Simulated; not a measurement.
The system is P2Ru.

```xyz
6
Lattice="5.1169 0.0000 0.0000 0.0000 5.8915 0.0000 0.0000 0.0000 2.8709" Properties=species:S:1:pos:R:3 pbc="T T T"
Ru    2.5585    2.9457    1.4354
Ru    0.0000    0.0000    0.0000
P     1.7310    5.1415    1.4354
P     3.3859    0.7500    1.4354
P     4.2895    3.6957    0.0000
P     0.8274    2.1958    0.0000
```

Base run:

```yaml
Program: an electronic-structure code
Functional: HSE06
Potentials_or_basis: built-in PAW
Cutoff: "420 eV (not typed: the program's choice for these potentials)"
k_mesh: 4 × 4 × 6
Occupations: fermi-dirac, width 0.05 eV
Spin: no spin polarisation
```

Its results: band gap on the k mesh 1.14 eV, indirect (least direct gap 2.03 eV); pressure -2.5 GPa; largest force 0.196 eV/Å.

Question: The run is repeated on the same cell with these changes: functional from HSE06 to PBE0. What comes out?

Answer: Band gap on the k mesh 1.79 eV, indirect (least direct gap 2.73 eV); pressure -2.5 GPa; largest force 0.206 eV/Å.

Caveats: the PAW data sets come from PBE, with cores solved anew for the run's functional, which leaves a small shift of forces and pressure; the thresholds are loose for stress; the k mesh misses the band edges, so the gap on the mesh is wider than the one along the path (some runs).

Wall times with 6 atoms in the input: PBE0 band structure, 1.7 min; HSE06 band structure, 1.8 min. They ran on one NVIDIA H100 GPU, with 2 threads of AMD EPYC 7R13 (Zen 3). Each time covers all that its run computed. The hosts were shared, so the times are rough. The program was a development build.
